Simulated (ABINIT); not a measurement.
The system is LaN.

```xyz
4
Lattice="4.4585 0.0000 0.0000 0.0000 4.4585 0.0000 0.0000 0.0000 3.7561" Properties=species:S:1:pos:R:3 pbc="T T T"
La    0.0000    2.2292    2.7739
La    2.2292    0.0000    0.9822
N     0.0000    0.0000    0.0000
N     2.2292    2.2292    0.0000
```

The cell comes from a database or a generator and needn't be the stable form of this composition.

```yaml
Program: ABINIT 10.8.3 (patched build)
Task: relaxation of cell and atoms
Functional: LDA
Potentials_or_basis: JTH PAW LDA v2.0
Cutoff: 707 eV
k_mesh: 4 × 4 × 5
Occupations: fermi-dirac, width 0.05 eV
Spin: no spin polarisation
```

At the start: pressure -5.9 GPa; volume 18.67 Å³/atom.

**Question.** How do energy, volume and symmetry change on relaxing?

**Answer.** Over 11 steps the energy falls by 30.2 meV/atom and the volume is 16.92 Å³/atom (-9.3 %); space group P4/nmm (No. 129, to 0.05 Å).

The path:
```csv
step,energy change (eV),largest force (eV/Å),pressure (GPa),volume (Å³)
1,0.0000,0.1704,-5.93,74.66
2,-0.0422,0.0655,-3.87,73.32
3,-0.0728,0.4649,-0.02,70.93
4,-0.0773,0.4431,0.06,70.71
5,-0.1140,0.0680,0.42,67.74
6,-0.1159,0.0690,-0.06,68.07
7,-0.1187,0.0555,-0.43,68.19
8,-0.1203,0.0246,-0.35,67.96
9,-0.1206,0.0047,-0.09,67.75
10,-0.1206,0.0000,-0.01,67.70
11,-0.1206,0.0000,0.00,67.70
```

Final structure:
```
CELL_PARAMETERS angstrom
4.36413 0.00000 0.00000
0.00000 4.36413 0.00000
0.00000 0.00000 3.55444
ATOMIC_POSITIONS crystal
La 0.00000 0.50000 0.71515
La 0.50000 0.00000 0.28485
N 0.00000 0.00000 0.00000
N 0.50000 0.50000 0.00000
```

The LDA cell relaxation behind this (4 atoms in its input) took 3.6 min of wall time on 4 MPI ranks of Arm Neoverse V1. Command: `mpirun --bind-to none -np 4 abinit run.abi > log 2>&1`. The host was shared with other jobs.
